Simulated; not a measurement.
The system is NaNiO2.

```xyz
4
Lattice="2.6650 -1.4300 0.0000 2.6650 1.4300 0.0000 -1.9577 0.0000 5.2360" Properties=species:S:1:pos:R:3 pbc="T T T"
Ni    0.0000    0.0000    0.0000
Na    1.6862    0.0000    2.6180
O     3.4469    0.0000    1.0734
O    -0.0746    0.0000    4.1626
```

Base run:

- Program: an electronic-structure code
- Functional: PBEsol
- Potentials or basis: built-in PAW
- Cutoff: 420 eV (not typed: the program's choice for these potentials)
- k mesh: 11 × 11 × 5
- Occupations: fermi-dirac, width 0.05 eV
- Spin: collinear spin, ferromagnetic start
- Starting moments: [1.0, 0.0, 0.0, 0.0] μB

Its results: band gap on the k mesh none (metal or under the smearing width); pressure -6.8 GPa; net moment 1.00 μB per cell; site moments Ni +0.72; Na +0.00; O +0.11 μB; largest force 1.233 eV/Å.

Question: The run is repeated on the same cell with these changes: functional from PBEsol to PBE; occupations from fermi-dirac, width 0.05 eV to gaussian, width 0.012 eV. What comes out?

Answer: Band gap on the k mesh none (metal or under the smearing width); pressure -0.3 GPa; net moment 1.00 μB per cell; site moments Ni +0.73; Na +0.00; O +0.11 μB; largest force 0.938 eV/Å.

Caveats: a cell with one magnetic atom can't hold antiferromagnetic order, which such compounds often take; semilocal functionals often make such compounds metallic where correlation or magnetic order opens a gap, which also shifts bond lengths; the PAW data sets come from PBE, with cores solved anew for the run's functional, which leaves a small shift of forces and pressure (some runs); forces of over 1 eV/Å show positions far from the minimum, so gaps and moduli don't describe the material at rest (some runs).

Wall time of the runs with 4 atoms in the input: PBE single point, 4.2 s; PBEsol band structure, 8.9 s. They ran on 2 threads of AMD EPYC 9R45 (Zen 5). Launch command: `dft run input.yaml --threads 2 --pin off --max-ram 5632MiB --backend cpu --events-out ev --progress --plain --runs-dir out`. The times give a sense of scale, and aren't a controlled comparison. The hosts were shared, and the program was a development build.
